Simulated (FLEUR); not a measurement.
# ScF3 under changes of volume

One of the cells (16.150 Å³/atom); the others are scaled copies at fixed shape and fractional positions:

```xyz
4
Lattice="4.0125 0.0000 0.0000 0.0000 4.0125 0.0000 0.0000 0.0000 4.0125" Properties=species:S:1:pos:R:3 pbc="T T T"
Sc    0.0000    0.0000    0.0000
F     0.0000    0.0000    2.0062
F     0.0000    2.0062    0.0000
F     2.0062    0.0000    0.0000
```

| Quantity | Value |
| --- | --- |
| Program | FLEUR MaX-R8.1 (later development tree) |
| Functional | PBEsol |
| Potentials or basis | all-electron |
| Basis | FLAPW |
| Kmax | 4.73 1/bohr |
| k mesh | 7 × 7 × 7 |
| Occupations | fermi-dirac, width 0.05 eV |
| Spin | no spin polarisation |

```csv
volume (Å³/atom),energy over the lowest point (meV/atom),gap on the mesh (eV)
15.181,22.57,6.63
15.504,10.35,6.52
16.150,0.00,6.31
16.796,5.17,6.11
17.119,?,?
```

Question: What does the run at 17.119 Å³/atom give?

Answer: Energy over the lowest point 13.12 meV/atom; gap on the mesh 6.01 eV.

Worked out: A Birch-Murnaghan fit of order 2 (a polynomial in V^(-2/3)) to the other rows has its minimum at 16.24 Å³/atom with B0 = V·E''(V) = 95 GPa. It gives 12.76 meV/atom at 17.119 Å³/atom, against the run's 13.12. A straight line through the other rows of the gap, of slope -5.14 eV per unit of ln V, extrapolates to 6.01 eV, against the run's 6.01.

Energies are extrapolated to zero smearing.

Caveats: the plane-wave cutoff is short for the semicore states, which can make moduli rough; an odd mesh through Γ misses points on the zone boundary, where band edges often lie.

Run times: 5 timed runs behind this (PBEsol equation of state; inputs of 4 atoms) needed 57 to 66 s of wall time each (median 64 s), on one thread of Intel Xeon Platinum 8488C (Sapphire Rapids). Launch command: `inpgen -f crystal.txt -profile fastHighL; fleur_MPI`. The hosts were shared with other jobs.
